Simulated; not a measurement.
**TiMo3: do energies and stresses tell the same story?**

Computed with an electronic-structure code, DFT PBE, scalar-relativistic, plane waves, PAW.

Settings: cutoff 420 eV, Γ-centred mesh 16×16×16 on the computed 4-atom cell, Gaussian smearing of 0.10 eV; no spin polarisation.

Relaxed cell: Immm, a = 3.167 Å, b = 4.443 Å, c = 8.966 Å, α = 90.00°, β = 90.00°, γ = 90.00°, 4 atoms in the primitive cell. Whether it is the stable form of this composition wasn't checked.

Energies at zero smearing and pressures from the stress tensor, at volumes with shape and atoms relaxed:
```json
{"V (Å³/atom)": "14.824", "E − E(first) (meV/atom)": "0.00", "P (GPa)": "15.15"}
{"V (Å³/atom)": "15.297", "E − E(first) (meV/atom)": "-32.31", "P (GPa)": "6.99"}
{"V (Å³/atom)": "15.770", "E − E(first) (meV/atom)": "-42.30", "P (GPa)": "0.00"}
{"V (Å³/atom)": "16.243", "E − E(first) (meV/atom)": "-33.14", "P (GPa)": "-6.01"}
{"V (Å³/atom)": "16.716", "E − E(first) (meV/atom)": "-7.54", "P (GPa)": "-11.16"}
```

Question: Check P = −dE/dV between neighbouring volumes, and get the bulk modulus from the pressures alone.

Answer: With 1 eV/Å³ = 160.2 GPa:
```csv
middle V (Å³/atom),−ΔE/ΔV (GPa),mean P (GPa)
15.061,10.941,11.069
15.534,3.383,3.495
16.007,-3.102,-3.007
16.480,-8.670,-8.585
```

The two differ by 0.13 GPa at most. The mean of two end pressures misses the average over a step by about ΔV² P″/12, up to 0.11 GPa here; with that taken off 0.02 GPa remains. Around V = 15.770 Å³/atom, the two neighbours give B = −V ΔP/ΔV = 15.770 × 13.00 / 0.946 = 216.7 GPa, against B0 = 215.8 GPa from the Birch–Murnaghan fit of the energies.

Wall-clock times with 4 atoms in the input, where recorded: PBE fixed-volume relaxation (4 runs), 2.8 to 3.1 min each; PBE single point, 3.4 min; PBE cell relaxation, 5 min. They ran on one thread of Intel Xeon Platinum 8488C (Sapphire Rapids). Launch command: `dft run input.yaml --threads 1 --pin off --max-ram 2560MiB --backend cpu --events-out ev --progress --plain --runs-dir out`. The times give a sense of scale, and aren't a controlled comparison. The hosts were shared, so the times are rough. The program was a development build.
